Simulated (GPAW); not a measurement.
# MgB2 (P6/mmm) in GPAW: a series of runs, part 2 of 2

GPAW 26.7.0. Earlier steps stand in the parts before.

## Step 3: Relaxation of cell and atoms, PBEsol+D3(BJ)+ATM

run.py reads:

```python
from ase import Atoms
from ase.calculators.mixing import SumCalculator
from ase.filters import FrechetCellFilter
from ase.io import write
from ase.optimize import BFGS
from dftd3.ase import DFTD3
from gpaw import GPAW, PW, setup_paths

setup_paths.insert(0, '.')

atoms = Atoms(['Mg', 'B', 'B'],
              cell=[[3.085, 0.0, 0.0],
                    [-1.5425, 2.6716883707, 0.0],
                    [0.0, 0.0, 3.523]],
              scaled_positions=[[0.0, 0.0, 0.0],
                                [0.6666666667, 0.3333333333, 0.5],
                                [0.3333333333, 0.6666666667, 0.5]],
              pbc=True)

calc = GPAW(mode=PW(800),
            xc='PBEsol',
            kpts={'size': (7, 7, 6), 'gamma': True},
            occupations={'name': 'fermi-dirac', 'width': 0.05},
            nbands=17,
            convergence={'density': 1e-05, 'forces': 0.0001},
            maxiter=150,
            txt='gpaw.txt')
atoms.calc = SumCalculator([calc, DFTD3(damping='d3bj', params_tweaks=dict(method='pbesol', atm=True))])
opt = BFGS(FrechetCellFilter(atoms), trajectory='relax.traj', logfile='-')
done = opt.run(fmax=0.02, steps=60)
calc.write('gs.gpw')
write('result.traj', atoms)
print('Converged:', done)
print('Cell:', atoms.cell.cellpar().round(4))
print('Volume:', round(atoms.get_volume(), 4))
print(atoms.get_scaled_positions().round(5))
```

Potentials or basis: PAW data sets generated in the run's folder for this functional, pw.

On the command line:

```sh
$ gpaw-setup -f PBEsol B Mg
$ OMP_NUM_THREADS=1 python run.py
```

gpaw.txt:

```text
__  _  _
 | _ |_)|_||  |
 |__||  | ||/\| - 26.7.0

Input parameters:
  mode=PW(ecut=800.0),
  convergence={'density': 1e-05, 'forces': 0.0001},
  kpts=MonkhorstPack(size=(7, 7, 6), gamma=True),
  maxiter=150,
  nbands=17,
  occupations=Occupations(name='fermi-dirac', width=0.05),
  xc=XC(name='PBEsol')

Diagonalizing LCAO Hamiltonian
Converting LCAO to pw mode

         B  B

       Mg

Atoms  # Å, Bohr magnetons
|   | symbol |         x |        y |        z |    initial magnetic moments |
|---|--------|-----------|----------|----------|-----------------------------|
| 0 |     Mg |  0.000000 | 0.000000 | 0.000000 | ( 0.0000,  0.0000,  0.0000) |
| 1 |      B |  1.542500 | 0.890563 | 1.761500 | ( 0.0000,  0.0000,  0.0000) |
| 2 |      B | -0.000000 | 1.781126 | 1.761500 | ( 0.0000,  0.0000,  0.0000) |

Unit cell  # Å
| periodic |         x |        y |        z |  lengths |     angles |
|----------|-----------|----------|----------|----------|------------|
|      yes |  3.085000 | 0.000000 | 0.000000 | 3.085000 |  90.000000 |
|      yes | -1.542500 | 2.671688 | 0.000000 | 3.085000 |  90.000000 |
|      yes |  0.000000 | 0.000000 | 3.523000 | 3.523000 | 120.000000 |

Number of symmetries: 24
Symmetry operations  # r_c * U_cc + t_c -> r_c
|    | kind |            matrix            |
|----|------|------------------------------|
|  0 |  σ   |  1, 1, 0,  0,-1, 0,  0, 0, 1 |
|  1 |  C2  |  1, 1, 0,  0,-1, 0,  0, 0,-1 |
|  2 |  C6  |  1, 1, 0, -1, 0, 0,  0, 0, 1 |
|  3 |  S6  |  1, 1, 0, -1, 0, 0,  0, 0,-1 |
|  4 |  E   |  1, 0, 0,  0, 1, 0,  0, 0, 1 |
|  5 |  σ   |  1, 0, 0,  0, 1, 0,  0, 0,-1 |
|  6 |  σ   |  1, 0, 0, -1,-1, 0,  0, 0, 1 |
|  7 |  C2  |  1, 0, 0, -1,-1, 0,  0, 0,-1 |
|  8 |  σ   |  0, 1, 0,  1, 0, 0,  0, 0, 1 |
|  9 |  C2  |  0, 1, 0,  1, 0, 0,  0, 0,-1 |
| 10 |  C3  |  0, 1, 0, -1,-1, 0,  0, 0, 1 |
| 11 |  S3  |  0, 1, 0, -1,-1, 0,  0, 0,-1 |
| 12 |  C6  |  0,-1, 0,  1, 1, 0,  0, 0, 1 |
| 13 |  S6  |  0,-1, 0,  1, 1, 0,  0, 0,-1 |
| 14 |  σ   |  0,-1, 0, -1, 0, 0,  0, 0, 1 |
| 15 |  C2  |  0,-1, 0, -1, 0, 0,  0, 0,-1 |
| 16 |  σ   | -1, 0, 0,  1, 1, 0,  0, 0, 1 |
| 17 |  C2  | -1, 0, 0,  1, 1, 0,  0, 0,-1 |
| 18 |  C2  | -1, 0, 0,  0,-1, 0,  0, 0, 1 |
| 19 |  i   | -1, 0, 0,  0,-1, 0,  0, 0,-1 |
| 20 |  C3  | -1,-1, 0,  1, 0, 0,  0, 0, 1 |
| 21 |  S3  | -1,-1, 0,  1, 0, 0,  0, 0,-1 |
[... 168 lines left out ...]
| band index |      eig [eV] | occ [0-2] |
|------------|---------------|-----------|
|          0 |       -67.755 |     2.000 |
|          1 |       -34.723 |     2.000 |
|          2 |       -34.723 |     2.000 |
|          3 |       -34.714 |     2.000 |
|          4 |        -5.264 |     2.000 |
|          5 |         4.208 |     2.000 |
|          6 |         7.494 |     0.000 |
|          7 |         7.494 |     0.000 |
|          8 |         8.778 |     0.000 |
|          9 |        13.401 |     0.000 |
|         10 |        13.401 |     0.000 |
|         11 |        15.245 |     0.000 |
|         12 |        17.074 |     0.000 |
|         13 |        19.706 |     0.000 |
|        ... |               |           |
|         16 |        26.173 |     0.000 |

No gap
No difference between direct/indirect transitions

Stress tensor  # eV/Ang^3
|        x |        y |        z |
|----------|----------|----------|
| 0.025196 | 0.000000 | 0.000000 |
| 0.000000 | 0.025196 | 0.000000 |
| 0.000000 | 0.000000 | 0.010770 |

Forces  # eV/Ang
|       x |       y |       z |
|---------|---------|---------|
| 0.00000 | 0.00000 | 0.00000 |  # Mg   0
| 0.00000 | 0.00000 | 0.00000 |  # B    1
| 0.00000 | 0.00000 | 0.00000 |  # B    2

Interpolating wave functions to new cell

         B  B

       Mg

Atoms  # Å, Bohr magnetons
|   | symbol |         x |         y |        z |    initial magnetic moments |
|---|--------|-----------|-----------|----------|-----------------------------|
| 0 |     Mg | -0.000000 | -0.000000 | 0.000000 | ( 0.0000,  0.0000,  0.0000) |
| 1 |      B |  1.539287 |  0.888708 | 1.759022 | ( 0.0000,  0.0000,  0.0000) |
| 2 |      B | -0.000000 |  1.777416 | 1.759022 | ( 0.0000,  0.0000,  0.0000) |

Unit cell  # Å
| periodic |         x |        y |         z |  lengths |     angles |
|----------|-----------|----------|-----------|----------|------------|
|      yes |  3.078575 | 0.000000 | -0.000000 | 3.078575 |  90.000000 |
|      yes | -1.539287 | 2.666124 |  0.000000 | 3.078575 |  90.000000 |
|      yes | -0.000000 | 0.000000 |  3.518044 | 3.518044 | 120.000000 |

Number of symmetries: 24
Symmetry operations  # r_c * U_cc + t_c -> r_c
|    | kind |            matrix            |
|----|------|------------------------------|
|  0 |  σ   |  1, 1, 0,  0,-1, 0,  0, 0, 1 |
|  1 |  C2  |  1, 1, 0,  0,-1, 0,  0, 0,-1 |
|  2 |  C6  |  1, 1, 0, -1, 0, 0,  0, 0, 1 |
|  3 |  S6  |  1, 1, 0, -1, 0, 0,  0, 0,-1 |
|  4 |  E   |  1, 0, 0,  0, 1, 0,  0, 0, 1 |
|  5 |  σ   |  1, 0, 0,  0, 1, 0,  0, 0,-1 |
|  6 |  σ   |  1, 0, 0, -1,-1, 0,  0, 0, 1 |
|  7 |  C2  |  1, 0, 0, -1,-1, 0,  0, 0,-1 |
|  8 |  σ   |  0, 1, 0,  1, 0, 0,  0, 0, 1 |
|  9 |  C2  |  0, 1, 0,  1, 0, 0,  0, 0,-1 |
| 10 |  C3  |  0, 1, 0, -1,-1, 0,  0, 0, 1 |
| 11 |  S3  |  0, 1, 0, -1,-1, 0,  0, 0,-1 |
| 12 |  C6  |  0,-1, 0,  1, 1, 0,  0, 0, 1 |
| 13 |  S6  |  0,-1, 0,  1, 1, 0,  0, 0,-1 |
| 14 |  σ   |  0,-1, 0, -1, 0, 0,  0, 0, 1 |
| 15 |  C2  |  0,-1, 0, -1, 0, 0,  0, 0,-1 |
| 16 |  σ   | -1, 0, 0,  1, 1, 0,  0, 0, 1 |
| 17 |  C2  | -1, 0, 0,  1, 1, 0,  0, 0,-1 |
| 18 |  C2  | -1, 0, 0,  0,-1, 0,  0, 0, 1 |
| 19 |  i   | -1, 0, 0,  0,-1, 0,  0, 0,-1 |
| 20 |  C3  | -1,-1, 0,  1, 0, 0,  0, 0, 1 |
| 21 |  S3  | -1,-1, 0,  1, 0, 0,  0, 0,-1 |
[... 127 lines left out ...]
convergence criteria:
- Maximum integral of absolute [dens]ity change: 1e-05 electrons / valence electron
- Maximum change in the atomic [forces] across last 2 cycles: 0.0001 eV/Ang OR
Maximum error relative to the maximum force is below inf
- Maximum [total energy] change in last 3 cyles: 0.0005 eV / valence electron
- Maximum integral of absolute [eigenst]ate change: 4e-08 eV^2 / valence electron
maximum number of iterations: 150

SCF iterations
|iter     | |      energy | eigst |  dens |force |
|---------|-|-------------|-------|-------|------|
|iter:   1| |  -16.431331 | -2.78 |       |      |
|iter:   2| |  -16.431318 | -5.38 | -2.98 |      |
|iter:   3| |  -16.431231c| -5.62 | -3.02 |      |
|iter:   4| |  -16.431232c| -6.86 | -3.74 |      |
|iter:   5| |  -16.431232c| -7.96c| -4.29 |      |
|iter:   6| |  -16.431232c| -8.96c| -4.94 |      |
|iter:   7| |  -16.431232c| -9.16c| -5.93c|      |
|iter:   8| |  -16.431232c|-10.40c| -6.44c|-16.22c|

Converged in 8 steps
Energy contributions relative to reference atoms: (reference = -6769.400023)

Energy contributions:
  Kinetic:          10.806004
  Coulomb:          -6.783610
  Zero:             -0.034466
  External:          0.000000
  Xc:              -20.415681
  Entropy:          -0.006959
  Spinorbit:         0.000000
  ----------------------------
  Free energy:     -16.434711
  Extrapolated:    -16.431232

dipole moment: (-2.210359, -3.828453, -5.051778)  # |e|*Ang

Fermi level: 7.044
Eigenvalues  # (at kpt = [0.000, 0.000, 0.000])
| band index |      eig [eV] | occ [0-2] |
|------------|---------------|-----------|
|          0 |       -67.692 |     2.000 |
|          1 |       -34.660 |     2.000 |
|          2 |       -34.660 |     2.000 |
|          3 |       -34.651 |     2.000 |
|          4 |        -5.248 |     2.000 |
|          5 |         4.240 |     2.000 |
|          6 |         7.551 |     0.000 |
|          7 |         7.551 |     0.000 |
|          8 |         8.830 |     0.000 |
|          9 |        13.482 |     0.000 |
|         10 |        13.482 |     0.000 |
|         11 |        15.367 |     0.000 |
|         12 |        17.177 |     0.000 |
|         13 |        19.825 |     0.000 |
|        ... |               |           |
|         16 |        26.314 |     0.000 |

No gap
No difference between direct/indirect transitions

Stress tensor  # eV/Ang^3
|         x |         y |        z |
|-----------|-----------|----------|
|  0.018930 | -0.000000 | 0.000000 |
| -0.000000 |  0.018930 | 0.000000 |
|  0.000000 |  0.000000 | 0.007502 |

Forces  # eV/Ang
|        x |       y |       z |
|----------|---------|---------|
|  0.00000 | 0.00000 | 0.00000 |  # Mg   0
|  0.00000 | 0.00000 | 0.00000 |  # B    1
| -0.00000 | 0.00000 | 0.00000 |  # B    2

Interpolating wave functions to new cell

         B  B

       Mg

Atoms  # Å, Bohr magnetons
|   | symbol |         x |        y |         z |    initial magnetic moments |
|---|--------|-----------|----------|-----------|-----------------------------|
| 0 |     Mg |  0.000000 | 0.000000 | -0.000000 | ( 0.0000,  0.0000,  0.0000) |
| 1 |      B |  1.518596 | 0.876762 |  1.742401 | ( 0.0000,  0.0000,  0.0000) |
| 2 |      B | -0.000000 | 1.753523 |  1.742401 | ( 0.0000,  0.0000,  0.0000) |

Unit cell  # Å
| periodic |         x |         y |        z |  lengths |     angles |
|----------|-----------|-----------|----------|----------|------------|
|      yes |  3.037192 | -0.000000 | 0.000000 | 3.037192 |  90.000000 |
|      yes | -1.518596 |  2.630285 | 0.000000 | 3.037192 |  90.000000 |
|      yes | -0.000000 |  0.000000 | 3.484802 | 3.484802 | 120.000000 |
[... 1202 lines left out ...]
Stress tensor  # eV/Ang^3
|         x |         y |         z |
|-----------|-----------|-----------|
| -0.020563 | -0.000000 |  0.000000 |
| -0.000000 | -0.020563 |  0.000000 |
|  0.000000 |  0.000000 | -0.020483 |

Forces  # eV/Ang
|        x |        y |       z |
|----------|----------|---------|
|  0.00000 |  0.00000 | 0.00000 |  # Mg   0
| -0.00000 |  0.00000 | 0.00000 |  # B    1
|  0.00000 | -0.00000 | 0.00000 |  # B    2

# Writing to gs.gpw (mode='')
```

It took 44 s on 1 thread of Intel Xeon 6975P-C (Granite Rapids), shared host; peak memory 0.26 GiB.

Results:

```yaml
Free_energy: -17.0904 eV
Relaxed_volume: 9.28 Å³/atom
Relaxed_cell: a = 3.043 Å, b = 3.043 Å, c = 3.473 Å, α = 90.00°, β = 90.00°, γ = 120.00°
Space_group_after_relaxing_to_0.05_Å: P6/mmm (No. 191)
Energy_gained_by_relaxing: 8.0 meV/atom
Ionic_steps: 7
Pressure_after_relaxing: -0.1 GPa
Band_gap_on_the_k_mesh: none (metal or under the smearing width)
Dispersion_energy_per_atom: -0.220 eV
```

Step by step:
```tsv
step	energy change (eV)	largest force (eV/Å)	pressure (GPa)	volume (Å³)
1	0.0000	0.0000	-6.46	29.04
2	-0.0061	0.0000	-5.65	28.88
3	-0.0237	0.0000	0.10	27.84
4	-0.0238	0.0000	-0.10	27.87
5	-0.0239	0.0000	-0.26	27.89
6	-0.0240	0.0000	-0.30	27.88
7	-0.0240	0.0000	-0.15	27.85
```

Final structure:
```
Mg B
1.0
     3.04265    0.00000    0.00000
    -1.52133    2.63501    0.00000
     0.00000    0.00000    3.47306
Mg B
1 2
Direct
  0.00000 0.00000 0.00000
  0.66667 0.33333 0.50000
  0.33333 0.66667 0.50000
```

Caveat: the real-space grid changes only in steps as the cell moves; pairwise dispersion overbinds metals, which lowers pressure and volume.
